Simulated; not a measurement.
TeO2 (P4_32_12): zone-centre phonons and dielectric response

Perturbation theory with PBEsol in a plane-wave code on the PBEsol cell, ground state and force constants on a 4×4×4 mesh. No spin polarisation and no zero-point or thermal motion.

Space group P4_32_12 (No. 96), tetragonal; conventional cell a = 4.838 Å, c = 7.469 Å, 14.57 Å³ an atom. Te is surrounded by 4 O at 1.91–2.14 Å; O is surrounded by 2 Te at 1.91–2.14 Å.

```cif
data_structure
_symmetry_space_group_name_H-M 'P4_32_12'
_symmetry_Int_Tables_number 96
_cell_length_a 4.8380
_cell_length_b 4.8380
_cell_length_c 7.4695
_cell_angle_alpha 90.000
_cell_angle_beta 90.000
_cell_angle_gamma 90.000
_cell_volume 174.83
loop_
_atom_site_label
_atom_site_type_symbol
_atom_site_symmetry_multiplicity
_atom_site_Wyckoff_symbol
_atom_site_fract_x
_atom_site_fract_y
_atom_site_fract_z
_atom_site_occupancy
Te1 Te 4 a 0.02064 0.02064 0.00000 1
O1 O 8 b 0.25026 0.14170 0.19290 1
```

Optical modes without the longitudinal term:
```csv
ω (cm⁻¹),degeneracy,"IR intensity, summed over the level ((D/Å)²/amu)"
62,1,0.00
90,1,7.18
123,2,1.94
128,1,0.00
142,1,0.00
142,1,0.00
167,1,0.00
171,2,41.76
203,2,23.07
213,1,0.00
216,1,0.00
258,1,8.30
263,1,0.00
279,2,62.56
297,1,34.56
315,2,0.25
324,2,2.21
373,1,0.00
396,1,0.00
529,1,94.17
530,1,0.00
593,2,82.25
597,1,0.00
710,2,18.76
723,1,0.00
```

The zone-centre optical frequencies run from 62 to 723 cm⁻¹, none imaginary (the rest of the zone wasn't tested). With the long-range field the highest mode reaches 752 cm⁻¹. By the program's warning the force constants, and with them frequencies and ε⁰, aren't converged on this mesh. Of the real levels 12 are infrared active, the strongest at 529 cm⁻¹.

The electronic dielectric tensor ε∞ is 5.75 along x and y, 6.58 along z. With the ions relaxed, ε⁰ is 25.4 along x and y, 27.9 along z. Born charges, averaged over directions: Te +5.16, O -2.58 e. The program notes that the ground state's band table doesn't vouch for all the bands that the response reads.

For comparison, on the r2SCAN cell the mean ε∞ is 5.01 with r2SCAN (ground state on 4×4×4; least gap 3.43 eV in its run on 6×6×4 and the special points).

Spin-orbit coupling is left out, which matters wherever the heavy atoms make up the band edges.

Run times: 7 timed runs behind this needed 10 to 47 s of wall time each (median 17 s), on one NVIDIA H100 GPU, with 2 threads of AMD EPYC 7R13 (Zen 3). Of these: r2SCAN single point (12 atoms), 10 s; PBE band structure (12 atoms), 12 s; PBE relaxation (12 atoms), 16 s; PBEsol relaxation (12 atoms), 17 s; r2SCAN relaxation (12 atoms), 18 s; PBEsol phonon run, 41 s. The times give a sense of scale, and aren't a controlled comparison. The hosts were shared with other jobs. The program was a development build.
